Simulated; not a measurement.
# BaHgO2: energy along a strain

BaHgO2, R-3m, a = 4.096 Å, c = 19.210 Å. The structure is a Materials Project entry; whether it is the stable form wasn't checked. The program: PBEsol, PAW, 420 eV, Γ-centred 9×9×9 mesh on 4 atoms, Gaussian smearing 0.05 eV; no spin polarisation. Cell vectors (Å): 2.048 1.183 6.403; -2.048 1.183 6.403; 0.000 -2.365 6.403. The cell is strained by x per cent times the pattern (0 0 0 1 0 0) in the order xx yy zz yz xz xy (engineering shears), with fractional coordinates held. y is the free energy over the start, V0 = 23.264 Å³/atom.

```
x (%) y (meV/atom)
-2.00             ?
-1.50          0.33
-1.00          0.15
-0.50          0.04
 0.00          0.00
 0.50          0.04
 1.00          0.15
 1.50          0.33
 1.75          0.44
 2.00          0.58
```

Question: Fit y = c2 x² + c3 x³ to the other rows, get the stiffness along the pattern, and predict the missing energy.

Answer: Least squares on the rows shown. y = 0.1464 x² − 0.0007739 x³. The clamped-ion stiffness p·C·p = 2 × 1.464 eV × 160.2 / 23.264 Å³ = 20 GPa, which is C44 in these axes. At x = -2.00 the fit asked for gives 0.59 meV/atom. The run gave 0.59 meV/atom, the same to the digits shown.

Spin–orbit coupling is left out, which can shift energies with elements as heavy as these.

Cost: 10 runs of about 1.9 core-minutes in all, on Intel Xeon 6975P-C (Granite Rapids) (shared hosts).